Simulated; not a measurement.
Response properties of CsLuS₂ (R-3m)

The conventional cell has a = 3.951 Å, b = 3.951 Å, c = 23.722 Å, α = 90.00°, β = 90.00°, γ = 120.00°. Cs (atom 1) has 6 S at 3.40 Å as nearest neighbours. Around Lu (atom 2) lie 6 S at 2.69 Å. S (atom 3) is surrounded by 3 Lu at 2.69 Å.

The structure is one entry of a database and needn't be the stable phase. The program runs use the cell relaxed by PAW under their functional.

**Question.** What are its gap and electron mass? (PBEsol, all-electron LAPW, scalar-relativistic; a = 3.951, c = 23.722 Å; k mesh 6×6×6, fixed occupations, basis error target 1 meV/atom)

**Answer.** Kohn-Sham band edges (the gap between refined extrema, the direct gap on the fine mesh): gap = 1.85 eV, least direct gap = 2.56 eV, electron conductivity mass = 0.424 mₑ, ε∞ without local fields (PAW) = 6.10.

**Question.** How stiff is it? (PBEsol, all-electron LAPW, scalar-relativistic; a = 3.951, c = 23.722 Å; k mesh 6×6×6, strains of ±0.008, fixed occupations, basis error target 1 meV/atom)

**Answer.** Elastic moduli (Hill averages, relaxed ions; θ_D from sound speeds over directions): B = 47.5 GPa, G = 29.9 GPa, C11 = 88.1 GPa, C33 = 101 GPa, C44 = 29.0 GPa, ν = 0.240, θ_D = 249 K.

**Question.** How does it vibrate? (PBEsol, all-electron LAPW, scalar-relativistic; a = 3.951, c = 23.722 Å; k mesh 6×6×6, fixed occupations, basis error target 1 meV/atom; q mesh 1×1×1)

**Answer.** Harmonic phonons by finite displacements (no LO-TO term; negative means unstable): highest mode = 279 cm⁻¹, lowest optical at Γ = 57.0 cm⁻¹.

**Question.** How does it screen a field? (PBEsol, PAW on the program's default frozen-core files (fitted under PBE), scalar-relativistic; a = 3.951, c = 23.722 Å; k mesh 6×6×6, fixed occupations, cutoff 420 eV)

**Answer.** Dielectric response and Born charges by linear response (direction means): ε∞ = 5.42, largest |Z*| = 3.47 e, ε₀ = 13.1.

**Question.** How much do local fields and the kernel change ε∞?

**Answer.** From 6.10 (independent particles) to 5.42 (linear response), -11 %. The two sums use different k meshes, so a part of a few per cent can be the mesh's.

Limits of these numbers: no spin-orbit coupling on heavy atoms (band edges); semilocal gaps are low, and light masses and ε∞ follow the gap (band edges); zone-boundary modes aren't tested (phonons, field response); frozen-core PAW files fitted under PBE, their cores solved anew for the functional of the run (field response); field response not resolved by the mesh (field response); semilocal gaps are low, so ε∞ comes out large.

Time and hardware: 6 of the runs behind this took 9.1 s to 7.5 min of wall time each (median 4.4 min), on 1 to 2 threads of various AMD EPYC and Intel Xeon processors. For example: PBEsol band structure (2 runs, 4 atoms), 2.1 to 2.4 min each on 2 threads; PBEsol elastic-constant run (4 atoms), 6.5 min on 2 threads; PBEsol phonon run (2 runs), 6.3 to 7.5 min each on one thread. Launch command of the longest: `dft run input.yaml --threads 1 --pin off --max-ram 3072MiB --backend cpu --events-out ev --progress --plain --runs-dir out`. The times give a sense of scale, and aren't a controlled comparison. The hosts were shared with other jobs. The program was a development build.
